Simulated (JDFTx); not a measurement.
## MoPd: equation of state with PBEsol

The system is MoPd.

```xyz
2
Lattice="2.7939 0.0000 0.0000 -1.3969 2.4196 0.0000 0.0000 0.0000 4.5664" Properties=species:S:1:pos:R:3 pbc="T T T"
Pd    0.0000    1.6131    0.0000
Mo    1.3969    0.8065    2.2832
```

The cell comes from a database or a generator and needn't be the stable form of this composition.

```json
{"Program": "JDFTx 1.7.0 (patched build)", "Task": "equation of state", "Functional": "PBEsol", "Potentials or basis": "PseudoDojo-SR-PBEsol-0.4.1-standard with smoothed tails", "Cutoff": "1116 eV", "Density cutoff": "8925 eV", "k mesh": "11 × 11 × 6", "Occupations": "fermi-dirac, width 0.05 eV", "Spin": "no spin polarisation", "Local potential set to -Z/r beyond": "6 bohr", "Density cutoff over wavefunction cutoff": "8", "Max SCF steps": "100", "SCF threshold on the energy": "1e-09 Ha", "Solver of the electrons": "scf"}
```

```json
{"Equilibrium volume": "14.75 Å³/atom", "Bulk modulus at fixed shape and positions": "254 GPa", "Pressure derivative of the bulk modulus": "4.8"}
```

Energy against volume, from the lowest point:
| volume (Å³/atom) | energy (meV/atom) |
| --- | --- |
| 14.508 | 3.02 |
| 14.817 | 0.00 |
| 15.126 | 6.97 |
| 15.434 | 22.78 |
| 15.743 | 46.45 |
| 16.052 | 77.05 |
| 16.361 | 113.76 |

Caveat: this set's palladium file may shift the pressure by some GPa; the cell was scaled at fixed shape and fractional positions, which overstates the stiffness of a crystal with free parameters, most of all of layers and chains.
